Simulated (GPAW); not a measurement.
Runs of GPAW 26.7.0 on Zr. Symmetry: P6_3/mmc, No. 194, hexagonal system. Conventional cell: a = 3.232 Å, b = 3.232 Å, c = 5.147 Å, α = 90.00°, β = 90.00°, γ = 120.00°. Zr (site symmetry -6m2) is surrounded by 12 Zr at 3.18 to 3.23 Å. 

```tsv
level	potentials or basis	k mesh	optimizer	fmax	convergence	gap on the mesh (eV)	pressure (GPa)	relaxed volume (Å³/atom)
PBEsol	PAW data sets generated in the run's folder for this functional, pw	8 × 8 × 5	BFGS	0.02 eV/Å	density=1e-05 forces=0.0001	none	-0.1	22.44
PBEsol+D3(BJ)	PAW data sets generated in the run's folder for this functional, pw	8 × 8 × 5	BFGS	0.02 eV/Å	density=1e-05 forces=0.0001	none	-0.1	(a)
PBEsol+D3	PAW data sets generated in the run's folder for this functional, pw	8 × 8 × 5	BFGS	0.02 eV/Å	density=1e-05 forces=0.0001	none	-0.1	21.71
SCAN+D4	GPAW PAW data sets (gpaw-data 1.2.1), pw	7 × 7 × 4	FIRE	0.05 eV/Å	-	none	0.0	(b)
PBEsol+D3(BJ)+ATM	PAW data sets generated in the run's folder for this functional, pw	8 × 8 × 5	BFGS	0.02 eV/Å	density=1e-05 forces=0.0001	none	-0.1	21.60
```

Alike in all rows: task relaxation of cell and atoms; no spin polarisation; cell relaxed; cutoff (eV) 600; smearing fermi-dirac 0.05 eV.

Question: Estimate the missing entries.

Answer: (a) 21.46; (b) 23.21.

Caveats: the real-space grid changes only in steps as the cell moves; pairwise dispersion overbinds metals, which lowers pressure and volume (some runs); the PAW data sets were made with another functional, which shifts forces and pressure a little (some runs).

A k mesh can miss the band edges, and the runs leave out spin-orbit coupling on Zr.

A gap of «none» marks a metal or a gap under the smearing width.

Runs at the PBE level aren't shown here.

Cost: 5 timed runs behind this (inputs of 2 atoms) took 84 s to 2.5 min of wall time each (median 2 min), on one thread of Arm Neoverse V2 or Intel Xeon Platinum 8488C (Sapphire Rapids). Among them: PBEsol cell relaxation, 84 s; PBEsol+D3 cell relaxation, 2 min; PBEsol+D3(BJ) cell relaxation, 2 min; SCAN+D4 cell relaxation, 2.5 min. The times give a sense of scale, and aren't a controlled comparison. The hosts were shared with other jobs, which can slow a run.
